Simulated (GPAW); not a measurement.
Crystal: BaH2.

```
Ba H
1.0
     4.46203    0.00000    0.00000
    -2.23101    3.86423    0.00000
     0.00000    0.00000    6.05529
Ba H
2 4
Direct
  0.33333 0.66667 0.25000
  0.66667 0.33333 0.75000
  0.00000 0.00000 0.00000
  0.00000 0.00000 0.50000
  0.66667 0.33333 0.25000
  0.33333 0.66667 0.75000
```

The cell comes from a database or a generator and needn't be the stable form of this composition.

| Item | Value |
| --- | --- |
| Program | GPAW 26.7.0 |
| Task | single point |
| Functional | PBE |
| Potentials or basis | GPAW PAW data sets (gpaw-data 1.2.1) |
| Cutoff | 600 eV |
| Basis | pw |
| k mesh | 7 × 7 × 5 |
| Occupations | fermi-dirac, width 0.05 eV |
| Spin | no spin polarisation |

On this cell: pressure -0.2 GPa; largest force under 0.003 eV/Å; band gap on the k mesh 1.90 eV, indirect (least direct gap 2.74 eV).

The same run follows on a disturbed copy (atoms moved at random, drawn with an rms of 0.05 Å):

```xyz
6
Lattice="4.4620 0.0000 0.0000 -2.2310 3.8642 0.0000 0.0000 0.0000 6.0553" Properties=species:S:1:pos:R:3 pbc="T T T"
Ba   -0.0140    2.5820    1.5349
Ba    2.2336    1.2965    4.5749
H    -0.0080   -0.0230   -0.0077
H    -0.0172   -0.0187    3.0274
H     2.2337    1.2915    1.5637
H     0.0013    2.5076    4.5329
```

Problem. What changes?

Solution. The energy moves by +1.8 meV/atom; pressure -0.2 GPa; largest force 0.204 eV/Å; band gap on the k mesh 1.89 eV, indirect (least direct gap 2.74 eV).

Forces on the atoms (eV/Å):
```
Ba   0.053 -0.024  0.046
Ba  -0.019 -0.162 -0.100
H    0.007  0.000  0.040
H    0.013 -0.004  0.024
H   -0.046 -0.013 -0.028
H   -0.008  0.203  0.017
```

Stress tensor (GPa, compression positive):
```
 0.01  0.14  0.00
 0.14 -0.43  0.00
 0.00  0.00 -0.04
```

Caveats: spin-orbit coupling is left out, which moves the levels of the heavy elements; an odd mesh through Γ misses points on the zone boundary, where band edges often lie.

Run times: of two timed runs behind this (PBE single point; inputs of 6 atoms), the shorter needed 49 s of wall time and the longer 2.9 min, on one thread of Arm Neoverse V2. The hosts were shared with other jobs.
